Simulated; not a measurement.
A crystal relaxed with r2SCAN in a PAW code has space group Immm (No. 71) and a = 5.204 Å, b = 7.400 Å, c = 8.947 Å.

```tsv
atom	site	x	y	z
Xx	4j	0.5000	0.0000	0.7666
S	4g	0.5000	0.3571	0.5000
```

The r2SCAN gap is indirect, 2.01 eV (Γ to Γ–Y₀ (0.50 of the way from Γ)), below the direct gap of 2.23 eV at Γ–Y₀ (0.40 of the way from Γ). The HSE06 gap is indirect, 2.70 eV (Γ to Γ–Y₀ (0.50 of the way from Γ)), below the direct gap of 2.92 eV at Γ–Y₀ (0.40 of the way from Γ). PBE gives an indirect gap of 1.71 eV, from Γ to Γ–Y₀ (0.50 of the way from Γ); the least direct gap is 1.93 eV at Γ–Y₀ (0.40 of the way from Γ). Meshes: r2SCAN 6×6×6, HSE06 4×4×4, PBE 6×6×6.

Question: Which element is Xx?
A. Rb
B. Na
C. Li
D. Cs

Answer: D. Xx is Cs: a 4-atom cell of CsS started from a crystallographic database. Cs has 6 S at 3.50–3.56 Å; S has 1 S at 2.11 Å and 6 Cs at 3.50–3.56 Å.

(Simulation; spin polarisation is off.)

Spin-orbit coupling is left out.

Where an edge lies off the special points, it is a point of the mesh or the k point where a search put PBE's edge or least direct gap, reused for the other functionals, whose own edges may lie a little apart; PBE's own value is read along its path and can be a few hundredths of an eV high.

The meshes of the hybrids are coarse, so their gaps aren't converged to the digits shown.

Time and hardware: 7 timed runs behind this (inputs of 4 atoms) needed 6.9 s to 6.9 min of wall time each (median 36 s), on 2 threads (processor not recorded). Of these: PBE band structure, 7.7 s; r2SCAN single point, 15 s; PBE relaxation, 36 s; r2SCAN relaxation, 56 s; HSE06 single point, 6.9 min. The times give a sense of scale, and aren't a controlled comparison. The program was a development build.
